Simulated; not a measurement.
F in its lowest state found on the top face of a (100) slab of Pt (Fm-3m (No. 225)), 4 planes, outer planes Pt (top) and Pt (bottom); 1 a cell of 7.68 Å², its atoms last:

```yaml
crystal:
  lattice:
    - [2.77049, 0.00000, 0.00000]
    - [0.00000, 2.77049, 0.00000]
    - [0.00000, 0.00000, 24.87709]
  atoms:
    - { symbol: Pt, position: [0.50000, 0.50000, 0.34168] }
    - { symbol: Pt, position: [0.00000, 0.00000, 0.42043] }
    - { symbol: Pt, position: [0.50000, 0.50000, 0.49846] }
    - { symbol: Pt, position: [0.00000, 0.00000, 0.57666] }
    - { symbol: F, position: [0.00000, 0.00000, 0.65250] }
```

These are results of DFT PBEsol, scalar-relativistic, plane waves, PAW, not measurements. Cutoff 420 eV; k points 10×10×1 on the computed 5-atom cell (Γ-centred); Gaussian smearing, width 0.10 eV; no spin polarisation. The cell repeats along c with a dipole correction in the vacuum.

The clean top face has a work function of 5.74 eV. Adsorption changes the slab's dipole along +c by Δp = -0.1240 e·Å a cell (-0.60 D an adsorbate).

**Question.** What change of work function does the Helmholtz equation give?

**Answer.** A sheet of dipoles makes a step in an electron's potential energy of −e·Δp/(ε0·A), and e/ε0 = 180.95 eV·Å for Δp in e·Å: −180.95 × (-0.1240)/7.68 = +2.92 eV. This is the change of φ(top) − φ(bottom). If the bottom face is unmoved, φ(top) becomes 8.67 eV.

**Question.** How does that compare with the calculation?

**Answer.** φ(top) changes by +2.97 eV and φ(bottom) by +0.05 eV, so their difference changes by +2.92 eV. The slab is thin enough for the adsorbate to shift the Fermi level against the bottom face too.

**Question.** What does the sign say about the electrons?

**Answer.** The change of dipole points into the surface (negative end outward), so the work function rises. Electrons gather on the vacuum side. Δp also holds the adsorbate's own dipole and the moves of the surface atoms, so it isn't a charge transfer alone.

Spin-orbit coupling is left out, which matters for the bands of heavy elements. Spin polarisation was left out, and a magnetic state may lie lower.

Cost: 4 runs of about 21 core-minutes in all, on Intel Xeon Processor @ 2.50GHz (Skylake/Cascade Lake) (shared hosts).